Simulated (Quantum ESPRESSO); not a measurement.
# ReSe2 (P-1) in Quantum ESPRESSO: convergence with density cutoff

Aim: find how far density cutoff must go before the results for ReSe2 settle, at PBE. This setting moves, with any that are tied to it; all else stays.

Everything below comes from runs of Quantum ESPRESSO 7.5. Logs are shortened: lines on timing, memory, paths and dates and some standing lists are left out, and cuts for length are marked.

### 1 Starting point

The typed cell holds 12 atoms: a = 6.606 Å, b = 6.720 Å, c = 6.727 Å, α = 91.82°, β = 104.93°, γ = 118.93°.

### 2 With density cutoff 144 Ry

Contents of pw.in:

```
&CONTROL
  calculation = 'scf'
  prefix = 'pwscf'
  outdir = './tmp'
  pseudo_dir = './pseudo'
  tprnfor = .true.
  tstress = .true.
  disk_io = 'nowf'
/
&SYSTEM
  ibrav = 0
  nat = 12
  ntyp = 2
  ecutwfc = 36
  ecutrho = 144
  nbnd = 69
  occupations = 'smearing'
  smearing = 'mv'
  degauss = 0.00734986
/
&ELECTRONS
  conv_thr = 2.4d-09
  electron_maxstep = 120
  mixing_beta = 0.5
/
ATOMIC_SPECIES
Re   186.2070 Re.GGA_PBE-JTH.UPF
Se    78.9710 Se.GGA_PBE-JTH.UPF
CELL_PARAMETERS angstrom
   6.6065000000    0.0000000000    0.0000000000
  -3.2505440691    5.8810702610    0.0000000000
  -1.7331874072   -1.2020717223    6.3879812794
ATOMIC_POSITIONS crystal
Re     0.2526000000    0.6973000000    0.5057000000
Re     0.7474000000    0.3027000000    0.4943000000
Re     0.6962000000    0.6980000000    0.5063000000
Re     0.3038000000    0.3020000000    0.4937000000
Se     0.0107000000    0.8779000000    0.2911000000
Se     0.9893000000    0.1221000000    0.7089000000
Se     0.0170000000    0.6380000000    0.7780000000
Se     0.9830000000    0.3620000000    0.2220000000
Se     0.5125000000    0.6400000000    0.7772000000
Se     0.4875000000    0.3600000000    0.2228000000
Se     0.5107000000    0.8779000000    0.2911000000
Se     0.4893000000    0.1221000000    0.7089000000
K_POINTS automatic
2 2 2 0 0 0
```

Potentials or basis: JTH 2.0 PBE.

On the command line:

```console
$ OMP_NUM_THREADS=1 pw.x -in pw.in > pw.out
```

pw.out:

```text
This program is part of the open-source Quantum ESPRESSO suite
     for quantum simulation of materials; please cite
         "P. Giannozzi et al., J. Phys.:Condens. Matter 21 395502 (2009);
         "P. Giannozzi et al., J. Phys.:Condens. Matter 29 465901 (2017);
         "P. Giannozzi et al., J. Chem. Phys. 152 154105 (2020);
     in publications or presentations arising from this work. More details at

     file Re.GGA_PBE-JTH.UPF: wavefunction(s)  6P 5D 0D renormalized
     file Se.GGA_PBE-JTH.UPF: wavefunction(s)  0S 4P 0P renormalized
     Message from routine setup:
     using ibrav=0 with symmetry is DISCOURAGED, use correct ibrav instead

     G-vector sticks info
     --------------------
     sticks:   dense  smooth     PW     G-vecs:    dense   smooth      PW
     Sum        1593    1593    489                48901    48901    8291

     Using Slab Decomposition

     bravais-lattice index     =            0
     lattice parameter (alat)  =      12.4845  a.u.
     unit-cell volume          =    1674.8968 (a.u.)^3
     number of atoms/cell      =           12
     number of atomic types    =            2
     number of electrons       =       108.00
     number of Kohn-Sham states=           69
     kinetic-energy cutoff     =      36.0000  Ry
     charge density cutoff     =     144.0000  Ry
     scf convergence threshold =      2.4E-09
     mixing beta               =       0.5000
     number of iterations used =            8  plain     mixing
     Exchange-correlation= SLA PW PBX PBC
                           (   1   4   3   4   0   0   0)

     celldm(1)=  12.484476  celldm(2)=   0.000000  celldm(3)=   0.000000
     celldm(4)=   0.000000  celldm(5)=   0.000000  celldm(6)=   0.000000

     crystal axes: (cart. coord. in units of alat)
               a(1) = (   1.000000   0.000000   0.000000 )
               a(2) = (  -0.492022   0.890195   0.000000 )
               a(3) = (  -0.262346  -0.181953   0.966924 )

     reciprocal axes: (cart. coord. in units 2 pi/alat)
               b(1) = (  1.000000  0.552713  0.375328 )
               b(2) = ( -0.000000  1.123350  0.211389 )
               b(3) = (  0.000000 -0.000000  1.034208 )

     PseudoPot. # 1 for Re read from file:
     Re.GGA_PBE-JTH.UPF
     Pseudo is Projector augmented-wave + core cor, Zval = 15.0
     Generated using ATOMPAW code
     Shape of augmentation charge: BESSEL
     Using radial grid of 1123 points,  6 beta functions with:
                l(1) =   0
                l(2) =   0
                l(3) =   1
                l(4) =   1
                l(5) =   2
                l(6) =   2
[... 174 lines left out ...]

          k = 0.0000 0.0000 0.0000 (  6105 PWs)   bands (ev):

   -69.7819 -69.7522 -69.7511 -69.7438 -31.9107 -31.8718 -31.7914 -31.6945
   -31.6711 -31.6465 -31.6085 -31.5939 -31.5716 -31.5176 -31.4874 -31.3643
    -4.7716  -3.4250  -3.0825  -2.8372  -2.6305  -2.4720  -2.0783  -1.9371
     3.4147   3.5506   3.6256   3.6357   5.0917   5.1705   5.2761   5.5870
     5.6516   6.2720   6.6960   6.7165   6.8179   6.8783   6.9264   7.3661
     7.5267   7.7272   8.0371   8.2390   8.2596   8.7644   8.9138   9.0246
     9.2911   9.3999   9.7144  10.2987  10.4073  10.4538  11.7071  12.0765
    12.0869  12.2892  12.4685  12.7749  13.0039  13.0797  13.7278  13.7559
    13.8556  13.9249  14.0879  14.5133  14.9003

          k = 0.0000 0.0000-0.5171 (  6098 PWs)   bands (ev):

   -69.7819 -69.7522 -69.7511 -69.7438 -31.9107 -31.8718 -31.7914 -31.6944
   -31.6709 -31.6466 -31.6086 -31.5938 -31.5716 -31.5175 -31.4873 -31.3643
    -4.5791  -3.6494  -3.0428  -2.8566  -2.7604  -2.4502  -2.0744  -1.9620
     3.3984   3.4315   3.5770   4.5065   5.0904   5.1430   5.3904   5.4345
     5.9587   6.2785   6.5969   6.6302   6.8723   6.8794   7.1284   7.2865
     7.3126   7.6190   7.6920   7.9690   8.1952   8.7773   8.8635   8.9901
     9.1140   9.7284   9.8684   9.9113  10.3594  10.4525  11.3960  12.0937
    12.1027  12.1712  12.4951  12.6080  13.0140  13.5775  13.6276  13.8801
    13.9927  14.0514  14.3343  14.3833  14.5227

          k = 0.0000-0.5617-0.1057 (  6090 PWs)   bands (ev):

   -69.7818 -69.7523 -69.7510 -69.7438 -31.9059 -31.8671 -31.7797 -31.6920
   -31.6702 -31.6485 -31.6091 -31.5934 -31.5787 -31.5217 -31.4921 -31.3715
    -4.1001  -3.8967  -3.2190  -2.8785  -2.6920  -2.6139  -2.2101  -1.9850
     3.8560   4.2291   4.3975   4.4853   4.9353   5.0014   5.1020   5.4514
     5.6075   5.9936   6.4250   6.6696   6.8051   6.9871   7.0250   7.1368
     7.2265   7.6016   7.9353   8.1117   8.3207   8.3759   8.6557   8.7352
     8.8213   8.9686   9.2261   9.5880   9.9850  10.4060  11.7496  11.7604
    11.9566  12.2285  12.2671  12.3762  12.6567  13.2277  13.2949  13.6457
    14.0637  14.3541  14.5611  14.7128  16.8525

          k = 0.0000-0.5617-0.6228 (  6120 PWs)   bands (ev):

   -69.7818 -69.7524 -69.7510 -69.7438 -31.9060 -31.8672 -31.7798 -31.6924
   -31.6703 -31.6486 -31.6093 -31.5936 -31.5789 -31.5217 -31.4921 -31.3716
    -3.9293  -3.7747  -3.4587  -2.8598  -2.7974  -2.6550  -2.1707  -2.0704
     4.1860   4.2530   4.4469   4.4573   5.0183   5.1117   5.3308   5.4225
     5.4447   6.0613   6.2266   6.6799   6.7440   6.8871   6.9802   7.1627
     7.2604   7.5755   7.5935   7.9931   8.2104   8.3608   8.5595   8.6146
     9.0270   9.1173   9.2506   9.8707  10.1093  10.2413  11.6201  11.9436
    11.9806  12.2073  12.4184  12.4857  12.5756  12.6827  13.4622  13.8781
    13.9327  14.4523  14.6349  14.7371  16.3664
[... 39 lines left out ...]
   -69.7811 -69.7565 -69.7476 -69.7439 -31.8992 -31.8603 -31.7368 -31.7251
   -31.6756 -31.6738 -31.6099 -31.6006 -31.5919 -31.4972 -31.4948 -31.3667
    -3.7918  -3.7898  -3.3515  -3.1607  -2.7333  -2.6620  -2.3404  -1.9661
     4.2252   4.5280   4.7028   4.8815   5.0328   5.1372   5.2621   5.4376
     5.6259   5.7145   6.1415   6.3539   6.4632   6.6701   6.9040   7.1376
     7.5029   7.5169   7.7271   7.7351   8.0384   8.5870   8.7430   8.8183
     9.0549   9.1191   9.2442   9.6651   9.9204  10.3098  11.4845  11.8555
    11.9508  12.3113  12.3183  12.5954  12.5973  12.9367  13.1401  13.6413
    13.8008  13.8659  14.2411  14.4404  16.6446

     the Fermi energy is    11.0371 ev

!    total energy              =   -4697.36049293 Ry
     total all-electron energy =     -4697.360493 Ry
     estimated scf accuracy    <          1.6E-09 Ry
     smearing contrib. (-TS)   =       0.00000000 Ry
     internal energy E=F+TS    =   -4697.36049293 Ry

     The total energy is F=E-TS. E is the sum of the following terms:
     one-electron contribution =    -446.84145848 Ry
     hartree contribution      =     292.44381613 Ry
     xc contribution           =    -205.02945487 Ry
     ewald contribution        =    -473.33720131 Ry
     one-center paw contrib.   =   -3864.59619440 Ry

     convergence has been achieved in  12 iterations

     negative rho (up, down):  3.986E-03 0.000E+00

     Forces acting on atoms (cartesian axes, Ry/au):

     atom    1 type  1   force =    -0.05174691   -0.03573326   -0.03915361
     atom    2 type  1   force =     0.05174691    0.03573326    0.03915361
     atom    3 type  1   force =     0.06245882    0.03375177    0.00728452
     atom    4 type  1   force =    -0.06245882   -0.03375177   -0.00728452
     atom    5 type  2   force =     0.00568931   -0.02221306    0.01833179
     atom    6 type  2   force =    -0.00568931    0.02221306   -0.01833179
     atom    7 type  2   force =    -0.01116636    0.02167658   -0.02839532
     atom    8 type  2   force =     0.01116636   -0.02167658    0.02839532
     atom    9 type  2   force =     0.02347000   -0.03799356    0.11121117
     atom   10 type  2   force =    -0.02347000    0.03799356   -0.11121117
     atom   11 type  2   force =    -0.01607709    0.05790712   -0.07148894
     atom   12 type  2   force =     0.01607709   -0.05790712    0.07148894

     Total force =     0.268061     Total SCF correction =     0.000101

     Computing stress (Cartesian axis) and pressure

     negative rho (up, down):  3.986E-03 0.000E+00
          total   stress  (Ry/bohr**3)                   (kbar)     P=       76.22
   0.00038959  -0.00008076   0.00009436           57.31      -11.88       13.88
  -0.00008076   0.00050494  -0.00019161          -11.88       74.28      -28.19
   0.00009436  -0.00019161   0.00065981           13.88      -28.19       97.06

=------------------------------------------------------------------------------=
   JOB DONE.
=------------------------------------------------------------------------------=
```

Wall time 2.6 min (1 thread of Intel Xeon at 2.70GHz, shared host); peak memory 0.3 GiB.

Results:

| Item | Value |
| --- | --- |
| Free energy | -63910.8454 eV |
| Pressure | 7.6 GPa |
| Largest force | 3.081 eV/Å |
| Band gap on the k mesh | 0.77 eV, indirect (least direct gap 0.94 eV) |

### 3 With density cutoff 180 Ry

pw.in: that of step 2 with these lines changed.

```diff
@@ -14,3 +14,3 @@
   ecutwfc = 36
-  ecutrho = 144
+  ecutrho = 180
   nbnd = 69
```

Potentials or basis: JTH 2.0 PBE.

On the command line:

```console
$ OMP_NUM_THREADS=1 pw.x -in pw.in > pw.out
```

It took 2.2 min on 1 thread of Intel Xeon at 2.70GHz, shared host; peak memory 0.35 GiB.

Results:

```yaml
Free_energy: -63910.8045 eV
Pressure: 7.0 GPa
Largest_force: 3.095 eV/Å
Band_gap_on_the_k_mesh: 0.77 eV, indirect (least direct gap 0.94 eV)
```

### 4 With density cutoff 216 Ry

pw.in: that of step 3 with these lines changed.

```diff
@@ -14,3 +14,3 @@
   ecutwfc = 36
-  ecutrho = 180
+  ecutrho = 216
   nbnd = 69
```

On the command line:

```console
$ OMP_NUM_THREADS=1 pw.x -in pw.in > pw.out
```

Run time: 2.2 min. Hardware: 1 thread of Intel Xeon at 2.70GHz, shared host; peak memory 0.42 GiB.

Results:

| Quantity | Value |
| --- | --- |
| Free energy | -63910.7933 eV |
| Pressure | 7.3 GPa |
| Largest force | 3.095 eV/Å |
| Band gap on the k mesh | 0.77 eV, indirect (least direct gap 0.94 eV) |

### 5 With density cutoff 252 Ry

pw.in: that of step 4 with these lines changed.

```diff
@@ -14,3 +14,3 @@
   ecutwfc = 36
-  ecutrho = 216
+  ecutrho = 252
   nbnd = 69
```

On the command line:

```console
$ OMP_NUM_THREADS=1 pw.x -in pw.in > pw.out
```

Run time: 2.7 min. Hardware: 1 thread of Intel Xeon at 2.70GHz, shared host; peak memory 0.51 GiB.

Results:

```
Free energy            : -63910.7881 eV
Pressure               : 7.1 GPa
Largest force          : 3.095 eV/Å
Band gap on the k mesh : 0.77 eV, indirect (least direct gap 0.94 eV)
```

### 6 With density cutoff 288 Ry

pw.in: that of step 5 with these lines changed.

```diff
@@ -14,3 +14,3 @@
   ecutwfc = 36
-  ecutrho = 252
+  ecutrho = 288
   nbnd = 69
```

Potentials or basis: JTH 2.0 PBE.

On the command line:

```console
$ OMP_NUM_THREADS=1 pw.x -in pw.in > pw.out
```

Run time: 2.7 min. Hardware: 1 thread of Intel Xeon at 2.70GHz, shared host; peak memory 0.6 GiB.

The run converged. Its results:

* Free energy: -63910.7902 eV
* Pressure: 7.2 GPa
* Largest force: 3.096 eV/Å
* Band gap on the k mesh: 0.77 eV, indirect (least direct gap 0.94 eV)

### 7 With density cutoff 360 Ry

pw.in: that of step 6 with these lines changed.

```diff
@@ -14,3 +14,3 @@
   ecutwfc = 36
-  ecutrho = 288
+  ecutrho = 360
   nbnd = 69
```

On the command line:

```console
$ OMP_NUM_THREADS=1 pw.x -in pw.in > pw.out
```

Run time: 2.8 min. Hardware: 1 thread of Intel Xeon at 2.70GHz, shared host; peak memory 0.75 GiB.

It converged, with:

```yaml
Free_energy: -63910.7870 eV
Pressure: 7.1 GPa
Largest_force: 3.095 eV/Å
Band_gap_on_the_k_mesh: 0.77 eV, indirect (least direct gap 0.94 eV)
```

### 8 With density cutoff 432 Ry

pw.in: that of step 7 with these lines changed.

```diff
@@ -14,3 +14,3 @@
   ecutwfc = 36
-  ecutrho = 360
+  ecutrho = 432
   nbnd = 69
```

On the command line:

```console
$ OMP_NUM_THREADS=1 pw.x -in pw.in > pw.out
```

Run time: 2.6 min. Hardware: 1 thread of Intel Xeon at 2.70GHz, shared host; peak memory 0.96 GiB.

Results (log left out):

- Free energy: -63910.7826 eV
- Pressure: 7.1 GPa
- Largest force: 3.096 eV/Å
- Band gap on the k mesh: 0.77 eV, indirect (least direct gap 0.94 eV)

### 9 With density cutoff 576 Ry

pw.in: that of step 8 with these lines changed.

```diff
@@ -14,3 +14,3 @@
   ecutwfc = 36
-  ecutrho = 432
+  ecutrho = 576
   nbnd = 69
```

Potentials or basis: JTH 2.0 PBE.

On the command line:

```console
$ OMP_NUM_THREADS=1 pw.x -in pw.in > pw.out
```

Run time: 3 min. Hardware: 1 thread of Intel Xeon at 2.70GHz, shared host; peak memory 1.4 GiB.

The run converged. Its results:

```yaml
Free_energy: -63910.7829 eV
Pressure: 7.1 GPa
Largest_force: 3.096 eV/Å
Band_gap_on_the_k_mesh: 0.77 eV, indirect (least direct gap 0.94 eV)
```

### 10 The series at a glance

| density cutoff | energy less the tightest run, at zero smearing (meV/atom) | pressure (GPa) | largest force (eV/Å) | SCF cycles | CPU time (s) | peak memory (GiB) |
| --- | --- | --- | --- | --- | --- | --- |
| 144 Ry | -5.21 | 7.62 | 3.081 | 12 | 150 | 0.3 |
| 180 Ry | -1.80 | 7.02 | 3.095 | 12 | 130 | 0.35 |
| 216 Ry | -0.86 | 7.29 | 3.095 | 12 | 130 | 0.42 |
| 252 Ry | -0.43 | 7.09 | 3.095 | 12 | 160 | 0.51 |
| 288 Ry | -0.61 | 7.21 | 3.096 | 12 | 160 | 0.6 |
| 360 Ry | -0.34 | 7.14 | 3.095 | 12 | 170 | 0.75 |
| 432 Ry | 0.02 | 7.13 | 3.096 | 12 | 160 | 0.96 |
| 576 Ry | 0.00 | 7.14 | 3.096 | 12 | 180 | 1.4 |

Against the tightest run, the energy stays within 1 meV/atom from 216 Ry on; the pressure stays within 0.1 GPa from 252 Ry on; the largest force stays within 0.005 eV/Å from 180 Ry on. The tightest run that finished is the yardstick and may itself not be fully converged.

Caveats: all runs use coarse meshes; the cutoff is low for these files, which shifts pressure and relaxed volume; this smearing can shift energies of a crystal with a gap; spin-orbit coupling is left out, which moves the levels of the heavy elements; forces of over 1 eV/Å show positions far from the minimum, so gaps and moduli don't describe the material at rest.
